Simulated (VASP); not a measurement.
GaBi under changes of volume

One of the cells (32.883 Å³/atom); the others are scaled copies at fixed shape and fractional positions:

```xyz
2
Lattice="0.0000 3.2037 3.2037 3.2037 0.0000 3.2037 3.2037 3.2037 0.0000" Properties=species:S:1:pos:R:3 pbc="T T T"
Bi    0.0000    0.0000    0.0000
Ga    4.8056    4.8056    4.8056
```

The cell comes from a database or a generator and needn't be the stable form of this composition.

| Quantity | Value |
| --- | --- |
| Program | VASP 6.6.1 |
| Functional | PBE |
| Potentials or basis | VASP PAW PBE potentials, release 64 (Bi_d, Ga_d) |
| Cutoff | 520 eV |
| k mesh | 7 × 7 × 7 |
| Occupations | fermi-dirac, width 0.05 eV |
| Spin | no spin polarisation |

```csv
volume (Å³/atom),energy over the lowest point (meV/atom),pressure (GPa)
30.304,45.54,4.7
30.949,28.70,3.6
31.594,16.12,2.6
32.883,2.12,0.9
33.528,0.00,0.1
34.173,?,?
```

Question: What does the run at 34.173 Å³/atom give?

Answer: Energy over the lowest point 0.70 meV/atom; pressure -0.5 GPa.

Worked out: A Birch-Murnaghan fit of order 3 (a polynomial in V^(-2/3)) to the other rows has its minimum at 33.68 Å³/atom, just outside them, with B0 = V·E''(V) = 36 GPa and B' = 4.2. It gives 0.73 meV/atom at 34.173 Å³/atom, against the run's 0.70, and -dE/dV = -0.5 GPa, against -0.5.

Energies are extrapolated to zero smearing.

Cost: 6 timed runs behind this (PBE equation of state; inputs of 2 atoms) took 18 to 24 s of wall time each (median 23 s), on one MPI rank of AMD EPYC 9R45 (Zen 5). Launch command: `mpirun -np 1 vasp_std > vasp.out`. The hosts were shared with other jobs.
